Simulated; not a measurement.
AlCl3 on the (010) surface of P, space group Cmce (No. 64) (top face towards +c; held atoms: 1, 2, 3, 4, 5, 6, 7, 8), one molecule per 55.4 Å². Starting structure (upright, lowest atom Cl over a top P site; the molecule's atoms stand last):

```
P Al Cl
1.0
     6.64505    0.00000    0.00000
     0.00000    8.33372    0.00000
     0.00000    0.00000   23.27336
P Al Cl
16 1 3
Cartesian
  1.6613 3.8673 8.0000
  1.6613 8.0341 8.0000
  4.9838 3.8673 8.0000
  4.9838 8.0341 8.0000
  3.3225 2.3830 8.0000
  3.3225 6.5499 8.0000
  0.0000 2.3830 8.0000
  0.0000 6.5499 8.0000
  4.9838 0.3034 10.1506
  4.9838 4.4703 10.1506
  1.6613 0.3034 10.1506
  1.6613 4.4703 10.1506
  3.3225 1.7800 10.1506
  3.3225 5.9469 10.1506
  0.0000 1.7800 10.1506
  0.0000 5.9469 10.1506
  3.2136 0.5859 13.7856
  3.2136 0.5859 15.8556
  4.9838 0.3034 12.7506
  1.4434 0.8685 12.7506
```

These are results of DFT PBE+D3(BJ), scalar-relativistic, plane waves, PAW, not measurements. Plane waves to 420 eV, a k mesh through Γ of 3×3×1 on the computed 20-atom cell and Gaussian smearing (0.10 eV); no spin polarisation. The cell repeats along c with a dipole correction in the vacuum.

E_ads is per molecule, from the clean relaxed slab and the free relaxed molecule; negative means bound; no zero-point or thermal terms, forces under 0.04 eV/Å, and the free molecule is spin-polarised where open-shell. Heights count from the highest slab atom.

(1) How strongly does it adsorb?

(2) Does the molecule survive, and how close does it come to the surface?

(3) How does the dipole along +c change?

Each end is the local minimum that its start leads to.

Results:

(1) -0.37 eV.

(2) It stays whole. Its lowest atom lies 3.25 Å over the highest slab atom; shortest contacts Cl–P 3.58 Å.

(3) The dipole changes by +0.013 e·Å a cell.

Wall times, where recorded: PBE+D3(BJ) single point (3 runs, 4 to 20 atoms), 7.2 to 28 s each on 2 threads; PBE+D3(BJ) cell relaxation (4 atoms), 1.7 min on one thread; PBE+D3(BJ) relaxation (5 runs, 4 to 20 atoms), 11 s to 10 min each on 2 to 4 threads. They ran on various Arm Neoverse and Intel Xeon processors. Launch command of the longest: `dft run input.yaml --threads 2 --pin off --max-ram 5120MiB --backend cpu --events-out ev --progress --plain --runs-dir out`. This isn't a like-for-like benchmark. The hosts were shared with other jobs. The program was a development build.
